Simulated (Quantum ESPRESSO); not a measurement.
# Al2O3 (R-3) in Quantum ESPRESSO: convergence with k mesh

Aim: find how far k mesh must go before the results for Al2O3 settle, at PBEsol. This setting moves, with any that are tied to it; all else stays.

Program: Quantum ESPRESSO 7.5. These are calculated values, not measurements. Logs are shortened: lines on timing, memory, paths and dates and some standing lists are left out, and cuts for length are marked.

## Step 1: The crystal as given

The structure is trigonal, space group R-3 (No. 148). The conventional cell has a = 4.798 Å, b = 4.798 Å, c = 13.388 Å, α = 90.00°, β = 90.00°, γ = 120.00°. Al (site symmetry 3) is surrounded by 6 O at 1.83 to 2.00 Å. Al (site symmetry -3) is surrounded by 6 O at 1.92 Å. Around Al (site symmetry -3) lie 6 O at 1.91 Å. Around O (site symmetry 1) lie 4 Al at 1.83 to 2.00 Å.

Measurements of this composition are mostly on another form, of space group No. 167.

## Step 2: With k mesh 1 × 1 × 1

pw.in

```
&CONTROL
  calculation = 'scf'
  prefix = 'pwscf'
  outdir = './tmp'
  pseudo_dir = './pseudo'
  tprnfor = .true.
  tstress = .true.
  disk_io = 'nowf'
/
&SYSTEM
  ibrav = 0
  nat = 10
  ntyp = 2
  ecutwfc = 45
  ecutrho = 360
  nbnd = 33
  occupations = 'smearing'
  smearing = 'mv'
  degauss = 0.00367493
/
&ELECTRONS
  conv_thr = 2d-09
  electron_maxstep = 120
  mixing_beta = 0.5
/
ATOMIC_SPECIES
Al    26.9815 al_pbesol_v1.uspp.F.UPF
O     15.9990 o_pbesol_v1.2.uspp.F.UPF
CELL_PARAMETERS angstrom
   2.3988000139    1.3849478338    4.4627087000
  -2.3988000139    1.3849478338    4.4627087000
   0.0000000000   -2.7698956675    4.4627087000
ATOMIC_POSITIONS crystal
Al     0.6931981500    0.6931981500    0.6931981500
Al     0.3068018500    0.3068018500    0.3068018500
Al     0.5000000000    0.5000000000    0.5000000000
Al     0.0000000000    0.0000000000    0.0000000000
O      0.1079725200    0.3960377100    0.7203614700
O      0.2796385300    0.8920274800    0.6039622900
O      0.6039622900    0.2796385300    0.8920274800
O      0.3960377100    0.7203614700    0.1079725200
O      0.7203614700    0.1079725200    0.3960377100
O      0.8920274800    0.6039622900    0.2796385300
K_POINTS automatic
1 1 1 0 0 0
```

Potentials or basis: GBRV 1.5 PBEsol.

Launch:

```
$ OMP_NUM_THREADS=1 pw.x -in pw.in > pw.out
```

pw.out:

```text
This program is part of the open-source Quantum ESPRESSO suite
     for quantum simulation of materials; please cite
[... 9 lines left out ...]
     --------------------
     sticks:   dense  smooth     PW     G-vecs:    dense   smooth      PW
     Sum        2283    1155    287                69201    24577    3079

     Using Slab Decomposition

     bravais-lattice index     =            0
     lattice parameter (alat)  =       9.9257  a.u.
     unit-cell volume          =     600.3076 (a.u.)^3
     number of atoms/cell      =           10
     number of atomic types    =            2
     number of electrons       =        48.00
     number of Kohn-Sham states=           33
     kinetic-energy cutoff     =      45.0000  Ry
     charge density cutoff     =     360.0000  Ry
     scf convergence threshold =      2.0E-09
     mixing beta               =       0.5000
     number of iterations used =            8  plain     mixing
     Exchange-correlation= SLA  PW   PSX  PSC
                           (   1   4  10   8   0   0   0)

     celldm(1)=   9.925667  celldm(2)=   0.000000  celldm(3)=   0.000000
     celldm(4)=   0.000000  celldm(5)=   0.000000  celldm(6)=   0.000000

     crystal axes: (cart. coord. in units of alat)
               a(1) = (   0.456702   0.263677   0.849645 )
               a(2) = (  -0.456702   0.263677   0.849645 )
               a(3) = (   0.000000  -0.527354   0.849645 )

     reciprocal axes: (cart. coord. in units 2 pi/alat)
               b(1) = (  1.094805  0.632086  0.392321 )
               b(2) = ( -1.094805  0.632086  0.392321 )
               b(3) = (  0.000000 -1.264172  0.392321 )

     PseudoPot. # 1 for Al read from file:
     al_pbesol_v1.uspp.F.UPF
     Pseudo is Ultrasoft + core correction, Zval =  3.0
     Generated by new atomic code, or converted to UPF format
     Using radial grid of  893 points,  3 beta functions with:
                l(1) =   0
                l(2) =   1
                l(3) =   2
     Q(r) pseudized with  8 coefficients,  rinner =    0.900   0.900   0.900
                                                       0.900   0.900

     PseudoPot. # 2 for O  read from file:
     o_pbesol_v1.2.uspp.F.UPF
     Pseudo is Ultrasoft + core correction, Zval =  6.0
     Generated by new atomic code, or converted to UPF format
     Using radial grid of  737 points,  5 beta functions with:
                l(1) =   0
                l(2) =   0
                l(3) =   1
                l(4) =   1
                l(5) =   2
     Q(r) pseudized with  8 coefficients,  rinner =    0.900   0.900   0.900
                                                       0.900   0.900

     atomic species   valence    mass     pseudopotential
     Al                3.00    26.98150     Al( 1.00)
     O                 6.00    15.99900     O ( 1.00)

      6 Sym. Ops., with inversion, found

   Cartesian axes

     site n.     atom                  positions (alat units)
         1        Al     tau(   1) = (  -0.0000000   0.0000000   1.7669179  )
         2        Al     tau(   2) = (  -0.0000000   0.0000000   0.7820183  )
         3        Al     tau(   3) = (   0.0000000   0.0000000   1.2744681  )
         4        Al     tau(   4) = (   0.0000000   0.0000000   0.0000000  )
         5        O      tau(   5) = (  -0.1315600  -0.2469898   1.0402818  )
         6        O      tau(   6) = (  -0.2796795  -0.0095606   1.5086544  )
         7        O      tau(   7) = (   0.1481194  -0.2374292   1.5086544  )
         8        O      tau(   8) = (  -0.1481194   0.2374292   1.0402818  )
         9        O      tau(   9) = (   0.2796795   0.0095606   1.0402818  )
        10        O      tau(  10) = (   0.1315600   0.2469898   1.5086544  )

     number of k points=     1  Marzari-Vanderbilt smearing, width (Ry)=  0.0037
                       cart. coord. in units 2pi/alat
        k(    1) = (   0.0000000   0.0000000   0.0000000), wk =   2.0000000

     Dense  grid:    69201 G-vectors     FFT dimensions: (  60,  60,  60)

     Smooth grid:    24577 G-vectors     FFT dimensions: (  45,  45,  45)

     Initial potential from superposition of free atoms

     starting charge      47.9906, renormalised to      48.0000
     Starting wfcs are   40 randomized atomic wfcs

     Self-consistent Calculation

     iteration #  1     ecut=    45.00 Ry     beta= 0.50
     Davidson diagonalization with overlap
     ethr =  1.00E-02,  avg # of iterations =  3.0

     total energy              =    -220.68325563 Ry
     estimated scf accuracy    <       1.99915708 Ry

     iteration #  2     ecut=    45.00 Ry     beta= 0.50
     Davidson diagonalization with overlap
     ethr =  4.16E-03,  avg # of iterations =  2.0

     total energy              =    -221.23474251 Ry
     estimated scf accuracy    <       0.19258191 Ry

     iteration #  3     ecut=    45.00 Ry     beta= 0.50
     Davidson diagonalization with overlap
     ethr =  4.01E-04,  avg # of iterations =  2.0

     total energy              =    -221.25569848 Ry
     estimated scf accuracy    <       0.01502421 Ry

     iteration #  4     ecut=    45.00 Ry     beta= 0.50
     Davidson diagonalization with overlap
     ethr =  3.13E-05,  avg # of iterations = 11.0

     negative rho (up, down):  5.923E-07 0.000E+00

     total energy              =    -221.25650012 Ry
     estimated scf accuracy    <       0.00339186 Ry

     iteration #  5     ecut=    45.00 Ry     beta= 0.50
     Davidson diagonalization with overlap
     ethr =  7.07E-06,  avg # of iterations =  2.0

     negative rho (up, down):  1.005E-06 0.000E+00

     total energy              =    -221.25745179 Ry
     estimated scf accuracy    <       0.00037051 Ry

     iteration #  6     ecut=    45.00 Ry     beta= 0.50
     Davidson diagonalization with overlap
     ethr =  7.72E-07,  avg # of iterations = 13.0

     negative rho (up, down):  1.067E-06 0.000E+00

     total energy              =    -221.25752765 Ry
     estimated scf accuracy    <       0.00000243 Ry

     iteration #  7     ecut=    45.00 Ry     beta= 0.50
     Davidson diagonalization with overlap
     ethr =  5.07E-09,  avg # of iterations =  2.0

     negative rho (up, down):  1.002E-06 0.000E+00

     total energy              =    -221.25752821 Ry
     estimated scf accuracy    <       0.00000007 Ry

     iteration #  8     ecut=    45.00 Ry     beta= 0.50
     Davidson diagonalization with overlap
     ethr =  1.48E-10,  avg # of iterations =  2.0

     negative rho (up, down):  1.000E-06 0.000E+00

     total energy              =    -221.25752822 Ry
     estimated scf accuracy    <          4.6E-09 Ry

     iteration #  9     ecut=    45.00 Ry     beta= 0.50
     Davidson diagonalization with overlap
     ethr =  9.65E-12,  avg # of iterations =  2.0

     negative rho (up, down):  1.003E-06 0.000E+00

     End of self-consistent calculation

          k = 0.0000 0.0000 0.0000 (  3079 PWs)   bands (ev):

   -12.2611  -9.7995  -9.4189  -9.4189  -9.3863  -9.3863   0.1934   1.3317
     1.7433   1.7433   2.0451   2.3772   2.3772   3.8048   4.0665   5.5786
     5.5786   5.9557   5.9557   6.1937   6.1937   6.9163   6.9302   6.9302
    12.8622  15.7417  17.5451  18.4049  18.4049  18.4755  19.0901  19.5201
    19.5202

     the Fermi energy is    11.8249 ev

!    total energy              =    -221.25752823 Ry
     estimated scf accuracy    <          2.2E-10 Ry
     smearing contrib. (-TS)   =       0.00000000 Ry
     internal energy E=F+TS    =    -221.25752823 Ry

     The total energy is F=E-TS. E is the sum of the following terms:
     one-electron contribution =     -49.50404100 Ry
     hartree contribution      =      58.90363716 Ry
     xc contribution           =     -61.80352393 Ry
     ewald contribution        =    -168.85360046 Ry

     convergence has been achieved in   9 iterations

     negative rho (up, down):  1.003E-06 0.000E+00

     Forces acting on atoms (cartesian axes, Ry/au):

     atom    1 type  1   force =    -0.00000000   -0.00000000    0.00172759
     atom    2 type  1   force =     0.00000000   -0.00000000   -0.00172759
     atom    3 type  1   force =     0.00000000    0.00000000   -0.00000000
     atom    4 type  1   force =     0.00000000   -0.00000000   -0.00000000
     atom    5 type  2   force =    -0.01678729   -0.00038660   -0.00399592
     atom    6 type  2   force =    -0.00872846    0.01434492    0.00399592
     atom    7 type  2   force =    -0.00805884   -0.01473152    0.00399592
     atom    8 type  2   force =     0.00805884    0.01473152   -0.00399592
     atom    9 type  2   force =     0.00872846   -0.01434492   -0.00399592
     atom   10 type  2   force =     0.01678729    0.00038660    0.00399592

     Total force =     0.042350     Total SCF correction =     0.000055

     Computing stress (Cartesian axis) and pressure

     negative rho (up, down):  1.003E-06 0.000E+00
          total   stress  (Ry/bohr**3)                   (kbar)     P=       16.51
   0.00004102   0.00000000   0.00000000            6.03        0.00        0.00
  -0.00000000   0.00004102  -0.00000000           -0.00        6.03       -0.00
   0.00000000  -0.00000000   0.00025461            0.00       -0.00       37.45

=------------------------------------------------------------------------------=
   JOB DONE.
=------------------------------------------------------------------------------=
```

Wall time 9.8 s (1 thread of Arm Neoverse V1, shared host); peak memory 0.19 GiB.

What came out:

```yaml
Free_energy: -3010.3620 eV
Pressure: 1.7 GPa
Largest_force: 0.444 eV/Å
Band_gap_on_the_k_mesh: 5.93 eV, direct
```

## Step 3: With k mesh 2 × 2 × 2

Edit pw.in of step 2 so:

```diff
@@ -44,2 +44,2 @@
 K_POINTS automatic
-1 1 1 0 0 0
+2 2 2 0 0 0
```

Potentials or basis: GBRV 1.5 PBEsol.

Launch:

```
$ OMP_NUM_THREADS=1 pw.x -in pw.in > pw.out
```

Run time: 19 s. Hardware: 1 thread of Arm Neoverse V1, shared host; peak memory 0.2 GiB.

Results:

```
Free energy            : -3011.6476 eV
Pressure               : 3.5 GPa
Largest force          : 0.163 eV/Å
Band gap on the k mesh : 5.98 eV, direct
```

## Step 4: With k mesh 3 × 3 × 3

Edit pw.in of step 3 so:

```diff
@@ -44,2 +44,2 @@
 K_POINTS automatic
-2 2 2 0 0 0
+3 3 3 0 0 0
```

Launch:

```
$ OMP_NUM_THREADS=1 pw.x -in pw.in > pw.out
```

Run time: 24 s. Hardware: 1 thread of Arm Neoverse V1, shared host; peak memory 0.2 GiB.

What came out:

```
Free energy            : -3011.6885 eV
Pressure               : 3.6 GPa
Largest force          : 0.183 eV/Å
Band gap on the k mesh : 5.99 eV, direct
```

## Step 5: With k mesh 4 × 4 × 4

Edit pw.in of step 4 so:

```diff
@@ -44,2 +44,2 @@
 K_POINTS automatic
-3 3 3 0 0 0
+4 4 4 0 0 0
```

Launch:

```
$ OMP_NUM_THREADS=1 pw.x -in pw.in > pw.out
```

Run time: 47 s. Hardware: 1 thread of Arm Neoverse V1, shared host; peak memory 0.21 GiB.

What came out:

```
Free energy            : -3011.6904 eV
Pressure               : 3.6 GPa
Largest force          : 0.183 eV/Å
Band gap on the k mesh : 5.98 eV, indirect (least direct gap 5.99 eV)
```

## Step 6: With k mesh 5 × 5 × 5

Edit pw.in of step 5 so:

```diff
@@ -44,2 +44,2 @@
 K_POINTS automatic
-4 4 4 0 0 0
+5 5 5 0 0 0
```

Potentials or basis: GBRV 1.5 PBEsol.

Launch:

```
$ OMP_NUM_THREADS=1 pw.x -in pw.in > pw.out
```

Run time: 72 s. Hardware: 1 thread of Arm Neoverse V1, shared host; peak memory 0.23 GiB.

Results (log left out):

* Free energy: -3011.6904 eV
* Pressure: 3.6 GPa
* Largest force: 0.183 eV/Å
* Band gap on the k mesh: 5.97 eV, indirect (least direct gap 5.99 eV)

## Step 7: With k mesh 6 × 6 × 6

Edit pw.in of step 6 so:

```diff
@@ -44,2 +44,2 @@
 K_POINTS automatic
-5 5 5 0 0 0
+6 6 6 0 0 0
```

Launch:

```
$ OMP_NUM_THREADS=1 pw.x -in pw.in > pw.out
```

Run time: 2 min. Hardware: 1 thread of Arm Neoverse V1, shared host; peak memory 0.25 GiB.

The run converged. Its results:

```yaml
Free_energy: -3011.6905 eV
Pressure: 3.6 GPa
Largest_force: 0.183 eV/Å
Band_gap_on_the_k_mesh: 5.97 eV, indirect (least direct gap 5.99 eV)
```

## Step 8: With k mesh 7 × 7 × 7

Edit pw.in of step 7 so:

```diff
@@ -44,2 +44,2 @@
 K_POINTS automatic
-6 6 6 0 0 0
+7 7 7 0 0 0
```

Launch:

```
$ OMP_NUM_THREADS=1 pw.x -in pw.in > pw.out
```

It took 2.9 min on 1 thread of Arm Neoverse V1, shared host; peak memory 0.28 GiB.

It converged, with:

* Free energy: -3011.6905 eV
* Pressure: 3.6 GPa
* Largest force: 0.183 eV/Å
* Band gap on the k mesh: 5.97 eV, indirect (least direct gap 5.99 eV)

## Step 9: With k mesh 8 × 8 × 8

Edit pw.in of step 8 so:

```diff
@@ -44,2 +44,2 @@
 K_POINTS automatic
-7 7 7 0 0 0
+8 8 8 0 0 0
```

Potentials or basis: GBRV 1.5 PBEsol.

Launch:

```
$ OMP_NUM_THREADS=1 pw.x -in pw.in > pw.out
```

It took 4.3 min on 1 thread of Arm Neoverse V1, shared host; peak memory 0.34 GiB.

The run converged. Its results:

| Property | Result |
| --- | --- |
| Free energy | -3011.6905 eV |
| Pressure | 3.6 GPa |
| Largest force | 0.183 eV/Å |
| Band gap on the k mesh | 5.96 eV, indirect (least direct gap 5.99 eV) |

## Step 10: Result

```
   k mesh  energy less the tightest run, at zero smearing (meV/atom)  pressure (GPa)  largest force (eV/Å)  gap on the mesh (eV)  SCF cycles  CPU time (s)  peak memory (GiB)
1 × 1 × 1                                                     132.84            1.65                 0.444                 5.932           9           9.8               0.19
2 × 2 × 2                                                       4.29            3.47                 0.163                 5.984          10            19                0.2
3 × 3 × 3                                                       0.20            3.60                 0.183                 5.986          10            24                0.2
4 × 4 × 4                                                       0.01            3.61                 0.183                 5.975          10            47               0.21
5 × 5 × 5                                                       0.00            3.61                 0.183                 5.969          10            72               0.23
6 × 6 × 6                                                       0.00            3.61                 0.183                 5.970          10           120               0.25
7 × 7 × 7                                                       0.00            3.61                 0.183                 5.972          10           170               0.28
8 × 8 × 8                                                       0.00            3.61                 0.183                 5.963          10           260               0.34
```

Against the tightest run, the energy stays within 1 meV/atom from 3 × 3 × 3 on; the pressure stays within 0.1 GPa from 3 × 3 × 3 on; the largest force stays within 0.005 eV/Å from 3 × 3 × 3 on; the gap on the mesh stays within 0.01 eV from 5 × 5 × 5 on. Meshes of other sizes hit other points, so gaps and Fermi surfaces needn't settle smoothly. The tightest run that finished is the yardstick and may itself not be fully converged.

Caveats: this smearing can shift energies of a crystal with a gap.
